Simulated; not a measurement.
CsPbCl3: the effect of functional

Crystal: CsPbCl3.

```
Pb Cs Cl
1.0
     5.60500    0.00000    0.00000
     0.00000    5.60500    0.00000
     0.00000    0.00000    5.60500
Pb Cs Cl
1 1 3
Direct
  0.50000 0.50000 0.50000
  0.00000 0.00000 0.00000
  0.50000 0.00000 0.50000
  0.00000 0.50000 0.50000
  0.50000 0.50000 0.00000
```

Alike in all runs:

| Item | Value |
| --- | --- |
| Program | unnamed code |
| Task | band structure |
| Potentials or basis | all-electron LAPW, scalar-relativistic |
| Cutoff | 193 eV (chosen from the basis error) |
| Basis error allowed | 0.002 eV/atom |
| k mesh | 5 × 5 × 5 |
| Occupations | fermi-dirac, width 0.05 eV |
| Spin | no spin polarisation |

| functional | pressure (GPa) |
| --- | --- |
| PBEsol | 0.1 |
| LDA | ? |
| r2SCAN | 0.9 |

What does the run with functional LDA give?

Pressure -1.2 GPa.

Runs at the PBE level aren't shown here.

Timing: 3 timed runs behind this (inputs of 5 atoms) took 8 to 11 s of wall time each, on 4 threads of AMD EPYC 7R13 (Zen 3). The hosts were shared, and the program was a development build.
